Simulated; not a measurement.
Space group P-4m2 (No. 115). a = 3.950 Å, b = 3.950 Å, c = 5.587 Å, α = 90.00°, β = 90.00°, γ = 90.00°
```tsv
atom	site	symmetry	x	y	z
Zn	2g	2mm.	0.5000	0.0000	0.7631
Se	1d	-4m2	0.0000	0.0000	0.5000
S	1b	-4m2	0.5000	0.5000	0.0000
```

Equation of state of this Zn2SeS structure (not necessarily the ground state), with shape and atoms relaxed at each volume where symmetry leaves them free. Level of theory: DFT PBE, scalar-relativistic, plane waves, PAW.

Cutoff 420 eV; k points 8×8×6 on the computed 4-atom cell (Γ-centred); Gaussian smearing, width 0.02 eV; no spin polarisation.

| V (Å³/atom) | E − E(largest V) (meV/atom) | P (GPa) | gap on mesh (eV) |
| --- | --- | --- | --- |
| 19.179 | 42.97 | 10.72 | 1.98 |
| 19.833 | 6.29 | 7.35 | 1.85 |
| 20.487 | -17.74 | 4.50 | 1.73 |
| 21.141 | -31.05 | 2.09 | 1.60 |
| 21.795 | -35.27 | 0.04 | 1.48 |
| 22.448 | -31.80 | -1.70 | 1.37 |
| 23.102 | -21.80 | -3.17 | 1.26 |
| 23.974 | 0.00 | -4.79 | 1.12 |

Problem. Fit a third-order Birch–Murnaghan equation to E(V).

Solution. V0 = 21.81 Å³/atom, B0 = 63 GPa, B0' = 4.5.

Wall times with 4 atoms in the input, where recorded: PBE fixed-volume relaxation (7 runs), 45 to 57 s each; PBE cell relaxation, 72 s. They ran on one thread of Arm Neoverse V1. The times give a sense of scale, and aren't a controlled comparison. The hosts were shared, so the times are rough. The program was a development build.
